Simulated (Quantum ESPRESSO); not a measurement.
# AlAs (P6_3mc) in Quantum ESPRESSO: settings compared, part 3 of 3

Quantum ESPRESSO 7.5.

### 4 Band structure, r2SCAN

pw.in reads:

```
&CONTROL
  calculation = 'scf'
  prefix = 'pwscf'
  outdir = './tmp'
  pseudo_dir = './pseudo'
  tprnfor = .true.
  tstress = .true.
  disk_io = 'low'
/
&SYSTEM
  ibrav = 0
  celldm(1) = 8
  nat = 4
  ntyp = 2
  ecutwfc = 75
  nbnd = 24
  input_dft = 'r2scan'
  occupations = 'smearing'
  smearing = 'fd'
  degauss = 0.00367493
  nosym = .true.
/
&ELECTRONS
  conv_thr = 1d-08
  electron_maxstep = 120
  mixing_beta = 0.5
/
ATOMIC_SPECIES
As    74.9216 As_ONCV_PBE-1.2.upf
Al    26.9815 Al_ONCV_PBE-1.2.upf
CELL_PARAMETERS alat
  0.9454285751389   0.0000000000000   0.0000000000000
 -0.4727142875694   0.8187651635369   0.0000000000000
  0.0000000000000   0.0000000000000   1.5537812438993
ATOMIC_POSITIONS crystal
As     0.6666666667    0.3333333333    0.8753170000
As     0.3333333333    0.6666666667    0.3753170000
Al     0.6666666667    0.3333333333    0.5006830000
Al     0.3333333333    0.6666666667    0.0006830000
K_POINTS automatic
6 6 3 0 0 0
```

bands.in reads:

```
&CONTROL
  calculation = 'bands'
  prefix = 'pwscf'
  outdir = './tmp'
  pseudo_dir = './pseudo'
  disk_io = 'low'
  verbosity = 'high'
/
&SYSTEM
  ibrav = 0
  celldm(1) = 8
  nat = 4
  ntyp = 2
  ecutwfc = 75
  nbnd = 24
  input_dft = 'r2scan'
  occupations = 'smearing'
  smearing = 'fd'
  degauss = 0.00367493
  nosym = .true.
/
&ELECTRONS
  conv_thr = 1d-08
  electron_maxstep = 120
  mixing_beta = 0.5
  diago_full_acc = .true.
  startingwfc = 'random'
/
ATOMIC_SPECIES
As    74.9216 As_ONCV_PBE-1.2.upf
Al    26.9815 Al_ONCV_PBE-1.2.upf
CELL_PARAMETERS alat
  0.9454285751389   0.0000000000000   0.0000000000000
 -0.4727142875694   0.8187651635369   0.0000000000000
  0.0000000000000   0.0000000000000   1.5537812438993
ATOMIC_POSITIONS crystal
As     0.6666666667    0.3333333333    0.8753170000
As     0.3333333333    0.6666666667    0.3753170000
Al     0.6666666667    0.3333333333    0.5006830000
Al     0.3333333333    0.6666666667    0.0006830000
K_POINTS crystal
60
 0.0000000000  0.0000000000  0.0000000000 1
 0.0625000000  0.0000000000  0.0000000000 1
 0.1250000000  0.0000000000  0.0000000000 1
 0.1875000000  0.0000000000  0.0000000000 1
 0.2500000000  0.0000000000  0.0000000000 1
 0.3125000000  0.0000000000  0.0000000000 1
 0.3750000000  0.0000000000  0.0000000000 1
 0.4375000000  0.0000000000  0.0000000000 1
 0.5000000000  0.0000000000  0.0000000000 1
 0.4583333333  0.0833333333  0.0000000000 1
 0.4166666667  0.1666666667  0.0000000000 1
 0.3750000000  0.2500000000  0.0000000000 1
 0.3333333333  0.3333333333  0.0000000000 1
 0.2962962963  0.2962962963  0.0000000000 1
 0.2592592593  0.2592592593  0.0000000000 1
 0.2222222222  0.2222222222  0.0000000000 1
 0.1851851852  0.1851851852  0.0000000000 1
 0.1481481481  0.1481481481  0.0000000000 1
 0.1111111111  0.1111111111  0.0000000000 1
 0.0740740741  0.0740740741  0.0000000000 1
 0.0370370370  0.0370370370  0.0000000000 1
 0.0000000000  0.0000000000  0.0000000000 1
 0.0000000000  0.0000000000  0.1250000000 1
 0.0000000000  0.0000000000  0.2500000000 1
 0.0000000000  0.0000000000  0.3750000000 1
 0.0000000000  0.0000000000  0.5000000000 1
 0.0625000000  0.0000000000  0.5000000000 1
 0.1250000000  0.0000000000  0.5000000000 1
 0.1875000000  0.0000000000  0.5000000000 1
 0.2500000000  0.0000000000  0.5000000000 1
 0.3125000000  0.0000000000  0.5000000000 1
 0.3750000000  0.0000000000  0.5000000000 1
 0.4375000000  0.0000000000  0.5000000000 1
 0.5000000000  0.0000000000  0.5000000000 1
 0.4666666667  0.0666666667  0.5000000000 1
 0.4333333333  0.1333333333  0.5000000000 1
 0.4000000000  0.2000000000  0.5000000000 1
 0.3666666667  0.2666666667  0.5000000000 1
 0.3333333333  0.3333333333  0.5000000000 1
 0.3030303030  0.3030303030  0.5000000000 1
 0.2727272727  0.2727272727  0.5000000000 1
 0.2424242424  0.2424242424  0.5000000000 1
 0.2121212121  0.2121212121  0.5000000000 1
 0.1818181818  0.1818181818  0.5000000000 1
 0.1515151515  0.1515151515  0.5000000000 1
 0.1212121212  0.1212121212  0.5000000000 1
 0.0909090909  0.0909090909  0.5000000000 1
 0.0606060606  0.0606060606  0.5000000000 1
 0.0303030303  0.0303030303  0.5000000000 1
 0.0000000000  0.0000000000  0.5000000000 1
 0.5000000000  0.0000000000  0.5000000000 1
 0.5000000000  0.0000000000  0.3750000000 1
 0.5000000000  0.0000000000  0.2500000000 1
 0.5000000000  0.0000000000  0.1250000000 1
 0.5000000000  0.0000000000  0.0000000000 1
 0.3333333333  0.3333333333  0.0000000000 1
 0.3333333333  0.3333333333  0.1250000000 1
 0.3333333333  0.3333333333  0.2500000000 1
 0.3333333333  0.3333333333  0.3750000000 1
 0.3333333333  0.3333333333  0.5000000000 1
```

Potentials or basis: SG15 PBE 1.2.

On the command line:

```
OMP_NUM_THREADS=1 mpirun -n 2 pw.x -nk 2 -in pw.in > pw.out
OMP_NUM_THREADS=1 mpirun -n 2 pw.x -nk 2 -in bands.in > bands.out
```

pw.out:

```text
This program is part of the open-source Quantum ESPRESSO suite
     for quantum simulation of materials; please cite
         "P. Giannozzi et al., J. Phys.:Condens. Matter 21 395502 (2009);
         "P. Giannozzi et al., J. Phys.:Condens. Matter 29 465901 (2017);
         "P. Giannozzi et al., J. Chem. Phys. 152 154105 (2020);
     in publications or presentations arising from this work. More details at

     IMPORTANT: XC functional enforced from input :
     Exchange-correlation= R2SCAN
                           (   0   0   0   0   0 497 498)
     Any further DFT definition will be discarded
     Please, verify this is what you really want

     K-points division:     npool     =       2
     Subspace diagonalization in iterative solution of the eigenvalue problem:
     a serial algorithm will be used

     G-vector sticks info
     --------------------
     sticks:   dense  smooth     PW     G-vecs:    dense   smooth      PW
     Sum        1177    1177    361                53913    53913    8989

     Using Slab Decomposition

     bravais-lattice index     =            0
     lattice parameter (alat)  =       8.0000  a.u.
     unit-cell volume          =     615.8117 (a.u.)^3
     number of atoms/cell      =            4
     number of atomic types    =            2
     number of electrons       =        32.00
     number of Kohn-Sham states=           24
     kinetic-energy cutoff     =      75.0000  Ry
     charge density cutoff     =     300.0000  Ry
     scf convergence threshold =      1.0E-08
     mixing beta               =       0.5000
     number of iterations used =            8  plain     mixing
     Exchange-correlation= R2SCAN
                           (   0   0   0   0   0 497 498)

     celldm(1)=   8.000000  celldm(2)=   0.000000  celldm(3)=   0.000000
     celldm(4)=   0.000000  celldm(5)=   0.000000  celldm(6)=   0.000000

     crystal axes: (cart. coord. in units of alat)
               a(1) = (   0.945429   0.000000   0.000000 )
               a(2) = (  -0.472714   0.818765   0.000000 )
               a(3) = (   0.000000   0.000000   1.553781 )

     reciprocal axes: (cart. coord. in units 2 pi/alat)
               b(1) = (  1.057721  0.610676 -0.000000 )
[... 103 lines left out ...]
      default values.

     WARNING: libxc functional with ID  498 depends
      on external parameters: check the user_guide of
      QE if you need to modify them or to check their
      default values.

     Initial potential from superposition of free atoms

     starting charge      31.7730, renormalised to      32.0000
     Starting wfcs are random

     Self-consistent Calculation

     iteration #  1     ecut=    75.00 Ry     beta= 0.50
     Davidson diagonalization with overlap
     ethr =  1.00E-02,  avg # of iterations =  8.7

     total energy              =    -302.41488887 Ry
     estimated scf accuracy    <      68.55937751 Ry
[... 50 lines left out ...]
     iteration #  9     ecut=    75.00 Ry     beta= 0.50
     Davidson diagonalization with overlap
     ethr =  3.43E-10,  avg # of iterations =  1.1

     End of self-consistent calculation

          k = 0.0000 0.0000 0.0000 (  6779 PWs)   bands (ev):

  -100.9119-100.9119 -60.0859 -60.0856 -60.0822 -60.0822 -60.0822 -60.0822
    -6.6167  -5.1540   0.0552   4.8910   4.8910   5.7679   5.8934   5.8934
     8.0716   8.3708  10.2857  10.2857  10.7507  11.9402  11.9402  13.5653
[... 291 lines left out ...]
  -100.9119-100.9119 -60.0858 -60.0857 -60.0824 -60.0824 -60.0823 -60.0823
    -5.0599  -4.7224   0.3272   0.7539   2.7805   3.4929   3.6571   4.5951
     8.7062   9.7661  10.1293  10.7887  11.3121  13.1844  13.9653  14.5781

          k =-0.5289-0.1018-0.2145 (  6745 PWs)   bands (ev):

  -100.9119-100.9119 -60.0858 -60.0857 -60.0824 -60.0824 -60.0823 -60.0823
    -5.0599  -4.7224   0.3272   0.7539   2.7805   3.4929   3.6571   4.5951
     8.7062   9.7661  10.1293  10.7887  11.3121  13.1844  13.9653  14.5781

          k =-0.5289 0.1018 0.0000 (  6746 PWs)   bands (ev):

  -100.9119-100.9119 -60.0858 -60.0857 -60.0824 -60.0824 -60.0823 -60.0823
    -5.2226  -4.5522   0.4810   1.3248   2.2295   2.7786   3.9647   4.1298
     9.0004   9.6937  10.9750  11.4691  12.3542  13.3442  13.4964  14.0487

          k =-0.5289 0.1018 0.2145 (  6745 PWs)   bands (ev):

  -100.9119-100.9119 -60.0858 -60.0857 -60.0824 -60.0824 -60.0823 -60.0823
    -5.0599  -4.7224   0.3272   0.7539   2.7805   3.4929   3.6571   4.5951
     8.7062   9.7661  10.1293  10.7887  11.3121  13.1844  13.9653  14.5781

          k =-0.5289 0.1018-0.2145 (  6745 PWs)   bands (ev):

  -100.9119-100.9119 -60.0858 -60.0857 -60.0824 -60.0824 -60.0823 -60.0823
    -5.0599  -4.7224   0.3272   0.7539   2.7805   3.4929   3.6571   4.5951
     8.7062   9.7661  10.1293  10.7887  11.3121  13.1844  13.9653  14.5781

          k =-0.5289-0.9160 0.0000 (  6700 PWs)   bands (ev):
[... 7 lines left out ...]
  -100.9119-100.9119 -60.0858 -60.0857 -60.0825 -60.0824 -60.0823 -60.0823
    -5.0301  -4.7273   0.0643   0.4755   3.3042   3.8365   4.3940   4.5059
     7.9402   8.2497   9.8543  10.0082  12.0195  13.4350  14.6753  16.1533

     the Fermi energy is     6.8818 ev

!    total energy              =    -302.52000100 Ry
     estimated scf accuracy    <          5.2E-09 Ry
     smearing contrib. (-TS)   =      -0.00000000 Ry
     internal energy E=F+TS    =    -302.52000100 Ry

     The total energy is F=E-TS. E is the sum of the following terms:
     one-electron contribution =    -216.95007820 Ry
     hartree contribution      =      93.51999781 Ry
     xc contribution           =     -37.89072757 Ry
     ewald contribution        =    -141.19919303 Ry

     convergence has been achieved in   9 iterations

     Forces acting on atoms (cartesian axes, Ry/au):

     atom    1 type  1   force =    -0.00000031    0.00000014   -0.00054778
     atom    2 type  1   force =    -0.00000006   -0.00000001   -0.00054685
     atom    3 type  2   force =    -0.00000055    0.00000055    0.00054748
     atom    4 type  2   force =     0.00000093   -0.00000069    0.00054715

     Total force =     0.001095     Total SCF correction =     0.000059

     Computing stress (Cartesian axis) and pressure

          total   stress  (Ry/bohr**3)                   (kbar)     P=       15.50
   0.00010452  -0.00000000  -0.00000000           15.37       -0.00       -0.00
  -0.00000000   0.00010452   0.00000000           -0.00       15.38        0.00
  -0.00000000   0.00000000   0.00010700           -0.00        0.00       15.74

=------------------------------------------------------------------------------=
   JOB DONE.
=------------------------------------------------------------------------------=
```

Wall time 5.9 min (2 MPI ranks of AMD EPYC 7R43 (Zen 3), shared host); peak memory 0.38 GiB.

Results:

```
Free energy             : -4115.9943 eV
Pressure                : 1.5 GPa
Largest force           : 0.014 eV/Å
Band gap on the k mesh  : 2.04 eV, indirect (least direct gap 2.18 eV)
Band gap along the path : 2.02 eV, indirect (least direct gap 2.18 eV)
```

Forces on the atoms (eV/Å):
```
As   0.000  0.000 -0.014
As   0.000  0.000 -0.014
Al   0.000  0.000  0.014
Al   0.000  0.000  0.014
```

Levels at the corners of the path, in eV from the valence-band top:
```tsv
point	band 12	band 13	band 14	band 15	band 16	band 17	band 18	band 19	band 20	band 21
Γ	-1.00	-1.00	-0.13	0.00	0.00	2.18	2.48	4.39	4.39	4.86
M	-4.82	-3.66	-2.33	-2.11	-0.94	2.04	3.40	4.13	4.98	6.43
K	-4.97	-4.21	-2.71	-2.71	-2.55	2.43	6.35	6.35	6.66	7.06
Γ	-1.00	-1.00	-0.13	0.00	0.00	2.18	2.48	4.39	4.39	4.86
A	-3.58	-0.55	-0.55	-0.55	-0.55	2.98	2.98	4.97	4.97	4.97
L	-5.72	-1.80	-1.80	-1.75	-1.75	2.26	2.26	3.47	3.47	7.34
H	-5.53	-3.55	-3.55	-1.36	-1.36	3.08	3.08	4.96	4.96	7.34
A	-3.58	-0.55	-0.55	-0.55	-0.55	2.98	2.98	4.97	4.97	4.97
L	-5.72	-1.80	-1.80	-1.75	-1.75	2.26	2.26	3.47	3.47	7.34
M	-4.82	-3.66	-2.33	-2.11	-0.94	2.04	3.40	4.13	4.98	6.43
K	-4.97	-4.21	-2.71	-2.71	-2.55	2.43	6.35	6.35	6.66	7.06
H	-5.53	-3.55	-3.55	-1.36	-1.36	3.08	3.08	4.96	4.96	7.34
```

Caveat: the potentials were made for another functional, which shifts forces and pressure. r2SCAN opens gaps a little over a GGA but as a rule still falls short of measured ones.

### 5 The runs side by side

```tsv
level	potentials or basis	k mesh	cutoff (eV)	form of the LDA correlation	SCF threshold	symmetry	gap on the mesh (eV)	pressure (GPa)	largest force (eV/Å)
LDA	GBRV 1.5 LDA	8 × 8 × 4	612	PZ81	8e-10 Ry	-	1.63	-1.4	0.01
PBEsol	GBRV 1.5 PBEsol	8 × 8 × 4	612	-	8e-10 Ry	-	1.64	0.3	0.01
r2SCAN	SG15 PBE 1.2	6 × 6 × 3	1020	-	1e-08 Ry	off	2.04	1.5	0.01
```

Alike in all rows: task band structure; no spin polarisation; cell as given; smearing fermi-dirac 0.05 eV.

Caveats: some levels on the path didn't converge (some runs); the potentials were made for another functional, which shifts forces and pressure (some runs).

Absolute energies hang on the potentials; compare differences alone.
